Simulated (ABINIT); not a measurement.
Runs of ABINIT 10.8.3 (patched build) on BaO. The structure is cubic, space group Fm-3m (No. 225). Conventional cell: a = 5.500 Å, b = 5.500 Å, c = 5.500 Å, α = 90.00°, β = 90.00°, γ = 90.00°. Ba (site symmetry m-3m) is surrounded by 6 O at 2.75 Å. Around O (site symmetry m-3m) lie 6 Ba at 2.75 Å. 

| task | level | potentials or basis | k mesh | cutoff (eV) | share of exact exchange | most SCF steps | fine-grid cutoff | mesh quality | gap on the mesh (eV) | pressure (GPa) |
| --- | --- | --- | --- | --- | --- | --- | --- | --- | --- | --- |
| single point | PBE0 | SPMS NC PBE v1.0 | 3 × 3 × 3 | 952 | 0.15 | 60 | - | coarse | (c) | - |
| band structure | r2SCAN | JTH PAW PBE v2.0 | 8 × 8 × 8 | 762 | - | - | 1360.57 eV | not flagged | (b) | 3.2 |
| band structure | LDA | JTH PAW LDA v2.0 | 8 × 8 × 8 | 626 | - | - | 1224.51 eV | not flagged | 1.78 | -1.5 |
| single point | PBE0 | SPMS NC PBE v1.0 | 3 × 3 × 3 | 952 | 0.5 | 60 | - | coarse | 6.83 | - |
| single point | PBE0 | SPMS NC PBE v1.0 | 3 × 3 × 3 | 952 | 0.25 | 60 | - | coarse | (a) | - |
| band structure | PBEsol | JTH PAW PBE v2.0 | 8 × 8 × 8 | 626 | - | - | 1224.51 eV | not flagged | 1.81 | 1.0 |
| single point | PBE0 | SPMS NC PBE v1.0 | 3 × 3 × 3 | 952 | 0.05 | 60 | - | coarse | 3.06 | - |

Alike in all rows: no spin polarisation; cell as given; smearing fermi-dirac 0.05 eV.

Task: Fill in the values left out.

Result: (a) 4.71; (b) 2.24; (c) 3.88.

Caveats: some runs use coarse meshes; spin-orbit coupling is left out, which moves the levels of the heavy elements; exact exchange is summed on a coarse mesh, which widens gaps by tenths of an eV (some runs); the potentials were made for another functional, which shifts forces and pressure (some runs); an odd mesh through Γ misses points on the zone boundary, where band edges often lie (some runs); this set's barium file shifts pressures by 1.5 GPa and gaps by 0.1 eV against other sets (some runs); the PAW data sets were made with another functional, which shifts forces and pressure a little (some runs).

A k mesh can miss the band edges, and the runs leave out spin-orbit coupling on Ba.

Runs at the PBE level aren't shown here.

Wall-clock times with 2 atoms in the input: LDA band structure, 56 s on one thread; PBEsol band structure, 64 s on one thread; r2SCAN band structure, 5 min on one thread; PBE0 single point (4 runs), 3 to 9.9 min each on 4 MPI ranks. They ran on Arm Neoverse N1 or Arm Neoverse V1. Launch command of the longest: `mpirun --bind-to none -np 4 abinit run.abi > log 2>&1`. The times give a sense of scale, and aren't a controlled comparison. The hosts were shared with other jobs, which can slow a run.
